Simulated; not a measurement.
## Bands of NaInSe2

```
CELL_PARAMETERS angstrom
1.99843 1.15379 6.95269
-1.99843 1.15379 6.95269
0.00000 -2.30759 6.95269
ATOMIC_POSITIONS crystal
Na 0.50000 0.50000 0.50000
In 0.00000 0.00000 0.00000
Se 0.74074 0.74074 0.74074
Se 0.25926 0.25926 0.25926
```

Atom numbers follow the list: Na1, In2, Se3, Se4.

Structure from Materials Project entry mp-22473 (possibly hypothetical), not relaxed further.

No spin–orbit coupling, which matters for the heavy atoms here.

Theory: DFT, r2SCAN, all-electron LAPW, scalar-relativistic.

Numerical set-up: a Γ-centred 7×7×7 k mesh, Fermi–Dirac smearing of 0.03 eV, basis error target 0.5 meV/atom, no spin polarisation.

Points in fractions of the reciprocal vectors of this cell: Γ (0, 0, 0), T (0.5, 0.5, 0.5), H2 (0.815, 0.185, 0.5), H0 (0.5, -0.185, 0.185), L (0.5, 0, 0), S0 (0.343, -0.343, 0), S2 (0.657, 0, 0.343), F (0.5, 0, 0.5). The path joins them by straight lines in the order Γ–T–H2–H0–L–Γ–S0–S2–F; legs that retrace an earlier one aren't tabulated. Energies are in eV from the top of the valence band.

Q: Is there a gap?

A: 1.49 eV.

Q: List the levels between -8 and 6 eV at the symmetry points.

A: 
Γ: -4.71, -0.42, -0.32 (×2), -0.16 (×2), 1.70, 3.98
T: -4.10, -1.87, -0.41 (×2), -0.07 (×2), 2.98, 4.05
H2: -5.25, -3.28, -3.03, -2.53, -0.89, -0.83, 2.73, 5.27
H0: -5.25, -3.28, -3.03, -2.53, -0.89, -0.83, 2.73, 5.27
L: -5.26, -3.67, -2.11, -1.78, -1.16, -0.39, 2.13, 4.86
S0: -5.25, -3.16, -3.14, -2.58, -0.91, -0.84, 2.76, 5.59
S2: -5.25, -3.16, -3.14, -2.58, -0.91, -0.84, 2.76, 5.59
F: -5.39, -3.84, -1.86, -1.82, -0.42, -0.25, 1.49, 4.28, 5.48

Kohn–Sham gaps of semilocal functionals usually fall short of measured ones.

Timing: the run behind this (4 atoms in its input) took 1.7 min of wall time on one thread (processor not recorded). The command was `dft run input.yaml --threads 1 --pin off --max-ram 4096MiB --backend cpu --events-out ev --progress --plain --runs-dir out`. The program was a development build.
